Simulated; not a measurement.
Runs of the program on LiO. The structure is cubic, space group Pm-3m (No. 221). The conventional cell has a = 2.538 Å, b = 2.538 Å, c = 2.538 Å, α = 90.00°, β = 90.00°, γ = 90.00°. O (site symmetry m-3m) is surrounded by 8 Li at 2.20 Å. Li (site symmetry m-3m) is surrounded by 8 O at 2.20 Å. The cell comes from a database or a generator and needn't be the stable form of this composition.

```tsv
share of exact exchange	gap on the mesh (eV)	pressure (GPa)
0.3	none	-11.1
0.2	none	(b)
0.25	none	-10.2
0.15	none	-8.4
0.05	none	(c)
0.5	none	(a)
0.4	none	-12.8
0.1	none	-7.5
```

Alike in all rows: task single point; level HSE06 form with a typed share of exact exchange; potentials or basis built-in PAW; no spin polarisation; cell as given; k mesh 5 × 5 × 5; cutoff (eV) 420; smearing fermi-dirac 0.05 eV; the mesh is coarse, so values aren't converged.

Task: Fill in the values left out.

Result: (a) -14.6; (b) -9.3; (c) -6.6.

Caveats: all runs use coarse meshes; an odd number of electrons without spin polarisation forces a metal; a magnetic or distorted state may lie lower; the PAW data sets come from PBE, with cores solved anew for the run's functional, which leaves a small shift of forces and pressure; the thresholds are loose for stress.

A gap of «none» marks a metal or a gap under the smearing width.

Run times: 8 timed runs behind this (inputs of 2 atoms) took 6 to 7.4 s of wall time each (median 6.7 s), on 2 threads of Intel Xeon Platinum 8259CL (Skylake/Cascade Lake). Launch command: `dft run input.yaml --threads 2 --pin off --max-ram 5632MiB --backend cpu --events-out ev --progress --plain --runs-dir out`. The hosts were shared with other jobs. The program was a development build.
